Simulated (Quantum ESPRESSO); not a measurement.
The system is MgSc.

```
Sc Mg
1.0
     3.59645    0.00000    0.00000
     0.00000    3.59645    0.00000
     0.00000    0.00000    3.59645
Sc Mg
1 1
Cartesian
  1.7982 1.7982 1.7982
  0.0000 0.0000 0.0000
```

The cell comes from a database or a generator and needn't be the stable form of this composition.

```yaml
Program: Quantum ESPRESSO 7.5
Task: single point
Functional: PBE
Potentials_or_basis: SSSP 1.3 efficiency PBE
Cutoff: 816 eV
Density_cutoff: 5987 eV
k_mesh: 7 × 7 × 7
Occupations: fermi-dirac, width 0.05 eV
Spin: no spin polarisation
```

On this cell: pressure 0.0 GPa; largest force zero by symmetry; band gap on the k mesh none (metal or under the smearing width).

The same run follows on a disturbed copy (atoms moved at random, drawn with an rms of 0.05 Å):

```
Sc Mg
1.0
     3.59645    0.00000    0.00000
     0.00000    3.59645    0.00000
     0.00000    0.00000    3.59645
Sc Mg
1 1
Direct
  0.50614 0.48885 0.50678
  0.00351 0.00586 0.99669
```

**Question.** What does the disturbed cell give?

**Answer.** The energy (extrapolated to zero smearing) moves by +5.0 meV/atom; pressure 0.1 GPa; largest force 0.278 eV/Å; band gap on the k mesh none (metal or under the smearing width).

Forces in eV/Å, atoms in the order of the input:
```
Sc  -0.037  0.237 -0.141
Mg   0.037 -0.237  0.141
```

Stress tensor (GPa, compression positive):
```
 0.09 -0.02  0.01
-0.02  0.02 -0.07
 0.01 -0.07  0.07
```

Of two timed runs behind this (PBE single point; inputs of 2 atoms), the shorter took 9.8 s of wall time and the longer 67 s, on one thread of Arm Neoverse V1. Launch command: `OMP_NUM_THREADS=1 pw.x -in pw.in > pw.out`. The hosts were shared with other jobs.
